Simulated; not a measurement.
Relaxed bulk CoSi₂, space group Fm-3m (No. 225):

```cif
data_structure
_symmetry_space_group_name_H-M 'Fm-3m'
_symmetry_Int_Tables_number 225
_cell_length_a 5.3125
_cell_length_b 5.3125
_cell_length_c 5.3125
_cell_angle_alpha 90.000
_cell_angle_beta 90.000
_cell_angle_gamma 90.000
_cell_volume 149.93
loop_
_atom_site_label
_atom_site_type_symbol
_atom_site_symmetry_multiplicity
_atom_site_Wyckoff_symbol
_atom_site_fract_x
_atom_site_fract_y
_atom_site_fract_z
_atom_site_occupancy
Co1 Co 4 a 0.00000 0.00000 0.00000 1
Si1 Si 8 c 0.25000 0.25000 0.25000 1
```

These are results of DFT PBEsol, scalar-relativistic, plane waves, PAW, not measurements. Cutoff 420 eV, k spacing 0.19 to 0.25 Å⁻¹, dipole correction; no spin polarisation.

Slabs with different planes and terminations (top/bottom plane) are cut from it in 1×1 cells and relaxed. Each holds whole formula units counted by Co and an excess Δn of Si (negative: a deficit); ΔE is its energy over those formula units in the bulk and the excess in the standard state of Si. The formation energy of CoSi₂ is -1.741 eV a formula unit (uncorrected), so Δμ(Si) runs from -0.871 eV to 0 if no other compound intervenes.

| slab | A (Å²) | Δn(Si) | ΔE (eV) |
| --- | --- | --- | --- |
| (111) Co/Co, Co4Si6 | 12.22 | -2.00 | 5.638 |
| (111) Si/Si, Co4Si8 | 12.22 | 0 | 2.636 |
| (110) CoSi2/CoSi2, Co6Si12 | 19.96 | 0 | 4.904 |
| (100) Co/Si, Co5Si10 | 14.11 | 0 | 4.610 |
| (100) Si/Si, Co5Si12 | 14.11 | +2.00 | 3.135 |

(1) Work out each slab's surface energy at the Si-rich and Si-poor ends.

(2) Does the lowest surface change with the conditions?

Only the planes named were cut, so another facet can lie lower still. Reconstructions in larger cells weren't sought.

Spin polarisation was left out, and a magnetic state may lie lower.

Results:

(1) γ = [ΔE − Δn·Δμ(Si)]/(2A) × 16.02 J/m² per eV/Å², the mean of both faces:

```
                      slab Si-rich (J/m²) Si-poor (J/m²)
       (111) Co/Co, Co4Si6            3.70            2.55
       (111) Si/Si, Co4Si8            1.73            1.73
(110) CoSi2/CoSi2, Co6Si12            1.97            1.97
      (100) Co/Si, Co5Si10            2.62            2.62
      (100) Si/Si, Co5Si12            1.78            2.77
```

(2) No: among these slabs (111) Si/Si, Co4Si8 is lowest at both ends, and since each γ is a straight line in Δμ, throughout the range.

Run times: 16 of the runs behind this (inputs of 2 to 18 atoms) needed 0.85 s to 9.4 min of wall time each (median 34 s), on 1 to 2 threads of various AMD EPYC and Arm Neoverse processors (where recorded). For example: PBEsol single point (8 runs, 3 to 18 atoms), 1.9 s to 1.9 min each on 1 to 2 threads; PBEsol cell relaxation (3 atoms), 44 s on one thread; PBEsol relaxation (5 runs, 10 to 18 atoms), 32 s to 9.4 min each on 1 to 2 threads. Launch command of the longest: `dft run input.yaml --threads 2 --pin off --max-ram 5120MiB --backend cpu --events-out ev --progress --plain --runs-dir out`. Each time covers all that its run computed. Some hosts were shared, so the times are rough. The program was a development build.
